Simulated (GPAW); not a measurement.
Wanted: an ASE script for a GPAW 26.7.0 run.

```yaml
Task: relaxation of cell and atoms
Functional: BLYP
Dispersion: D4
Potentials_or_basis: PAW data sets generated in the run's folder for this functional
Cutoff: 600 eV
Basis: pw
k_mesh: 8 × 8 × 8
Occupations: fermi-dirac, width 0.05 eV
Spin: no spin polarisation
Eigensolver: davidson
Maxiter: 150
Optimizer: FIRE
Fmax: 0.02 eV/Å
Max_steps: 100
Convergence: density=1e-05 forces=0.0001
```

The system is GaSb.

```xyz
2
Lattice="0.0000 3.0590 3.0590 3.0590 0.0000 3.0590 3.0590 3.0590 0.0000" Properties=species:S:1:pos:R:3 pbc="T T T"
Sb    4.5885    4.5885    4.5885
Ga    0.0000    0.0000    0.0000
```

One way to write it, as run:

run.py

```python
from ase import Atoms
from ase.calculators.mixing import SumCalculator
from ase.filters import FrechetCellFilter
from ase.io import write
from ase.optimize import FIRE
from dftd4.ase import DFTD4
from gpaw import GPAW, PW, setup_paths

setup_paths.insert(0, '.')

atoms = Atoms(['Sb', 'Ga'],
              cell=[[0.0, 3.059, 3.059],
                    [3.059, 0.0, 3.059],
                    [3.059, 3.059, 0.0]],
              scaled_positions=[[0.75, 0.75, 0.75],
                                [0.0, 0.0, 0.0]],
              pbc=True)

calc = GPAW(mode=PW(600),
            xc='BLYP',
            kpts={'size': (8, 8, 8), 'gamma': True},
            occupations={'name': 'fermi-dirac', 'width': 0.05},
            nbands=18,
            convergence={'density': 1e-05, 'forces': 0.0001},
            eigensolver='davidson',
            maxiter=150,
            txt='gpaw.txt')
atoms.calc = SumCalculator([calc, DFTD4(method='blyp')])
opt = FIRE(FrechetCellFilter(atoms), trajectory='relax.traj', logfile='-')
done = opt.run(fmax=0.02, steps=100)
calc.write('gs.gpw')
write('result.traj', atoms)
print('Converged:', done)
print('Cell:', atoms.cell.cellpar().round(4))
print('Volume:', round(atoms.get_volume(), 4))
print(atoms.get_scaled_positions().round(5))
```

Potentials or basis: PAW data sets generated in the run's folder for this functional, pw.

Run with:

```sh
$ gpaw-setup -f BLYP Ga Sb
$ OMP_NUM_THREADS=1 python run.py
```

Results of the run:

| Quantity | Value |
| --- | --- |
| Relaxed volume | 28.73 Å³/atom |
| Relaxed cell | a = 4.331 Å, b = 4.331 Å, c = 4.331 Å, α = 60.00°, β = 60.00°, γ = 60.00° |
| Space group after relaxing (to 0.05 Å) | F-43m (No. 216) |
| Energy gained by relaxing | 0.1 meV/atom |
| Ionic steps | 4 |
| Pressure after relaxing | 0.1 GPa |
| Band gap on the k mesh | none (metal or under the smearing width) |
| Dispersion energy per atom | -0.792 eV |

Caveat: the real-space grid changes only in steps as the cell moves; pairwise dispersion overbinds metals, which lowers pressure and volume; this crystal is a semiconductor, whose small gap the functional closes, so the metal is an error of the method.

Run time: 99 s on 1 thread of Arm Neoverse V1, with other jobs on the host, peak memory 0.27 GiB.
